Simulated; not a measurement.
## SnGeN2 (Ima2) by several functionals

All numbers come from an electronic-structure code. The values are computed, non-magnetic, and not measurements.

SnGeN2 (Ima2) from a database structure, relaxed with r2SCAN. The symmetry is Ima2 (No. 46, orthorhombic); conventional cell a = 5.660 Å, b = 7.729 Å, c = 5.089 Å, 13.91 Å³ an atom. Around Sn lie 3 N at 2.25–2.27 Å; around Ge lie 4 N at 1.83–1.91 Å; around N lie 2 Ge at 1.83–1.87 Å and 1 Sn at 2.27 Å; around N lie 2 Ge at 1.91 Å and 2 Sn at 2.25 Å.

```cif
data_structure
_symmetry_space_group_name_H-M 'P 1'
_symmetry_Int_Tables_number 1
_cell_length_a 5.4236
_cell_length_b 5.4236
_cell_length_c 5.4236
_cell_angle_alpha 117.101
_cell_angle_beta 89.120
_cell_angle_gamma 124.042
_cell_volume 111.30
loop_
_atom_site_label
_atom_site_type_symbol
_atom_site_fract_x
_atom_site_fract_y
_atom_site_fract_z
_atom_site_occupancy
Sn1 Sn 0.81579 0.44775 0.86804 1
Sn2 Sn 0.57972 0.94775 0.13196 1
Ge1 Ge 0.38467 0.50285 0.38182 1
Ge2 Ge 0.12103 0.00285 0.61818 1
N1 N 0.04013 0.14467 0.39546 1
N2 N 0.74922 0.64467 0.60454 1
N3 N 0.40473 0.90473 0.50000 1
N4 N 0.40473 0.40473 0.00000 1
```

Relaxed lattice by functional, symmetry kept:
```tsv
functional	k mesh	a (Å)	b (Å)	c (Å)	volume (Å³/atom)
PBE	6×6×6	5.710	7.815	5.158	14.39
r2SCAN	6×6×6	5.660	7.729	5.089	13.91
```

Gaps on the r2SCAN cell, each the least over its mesh and the special points:
```csv
level,k mesh,gap (eV),kind,edges,least direct gap (eV)
PBE,6×6×6,0.79,indirect,Σ₀–Γ (0.20) → Γ–X (0.20),1.54
PBE+SOC,6×6×6,0.72,indirect,Σ₀–Γ (0.21) → Γ–X (0.21),1.50
r2SCAN,6×6×6,0.96,indirect,Σ₀–Γ (0.21) → Γ–X (0.21),1.77
HSE06,4×4×4,1.34,indirect,Σ₀–Γ (0.21) → Γ–X (0.21),2.17
PBE0,4×4×4,1.97,indirect,Σ₀–Γ (0.21) → Γ–X (0.21),2.82
```
PBE, PBE+SOC: smearing of 0.02 eV; the others have fixed occupations.
Wave cutoffs: 420 eV, 500 eV (r2SCAN).
Points off the special ones are mesh points or PBE's searched band edges, reused at the other levels.

HSE06 gives an indirect gap of 1.34 eV, from Σ₀–Γ (0.21 of the way from Σ₀) to Γ–X (0.21 of the way from Γ); the least direct gap is 2.17 eV at T–W (0.10 of the way from T). Spin-orbit coupling changes the PBE gap by -0.068 eV, to 0.72 eV.

r2SCAN covers 32 % of the step from PBE to HSE06, while HSE06 needs about 8 times r2SCAN's rough cost (on a coarser mesh). For gaps to 0.1 eV, spin-orbit coupling (up to 0.068 eV on PBE's least or direct gap) is at the margin. Among these functionals the gap stays indirect.

Only the levels marked +SOC include spin-orbit coupling.

Run times: 7 timed runs behind this (inputs of 8 atoms) needed 14 s to 2 min of wall time each (median 44 s), on 4 threads of Arm Neoverse V2. Of these: PBE band structure, 14 s; r2SCAN single point, 15 s; PBE relaxation, 27 s; r2SCAN relaxation, 63 s; PBE0 single point, 2 min; HSE06 single point, 2 min. Launch command: `dft run input.yaml --threads 4 --pin off --max-ram 5529MiB --backend cpu --events-out ev --progress --plain --runs-dir out`. Each time covers all that its run computed. The hosts were shared with other jobs. The program was a development build.
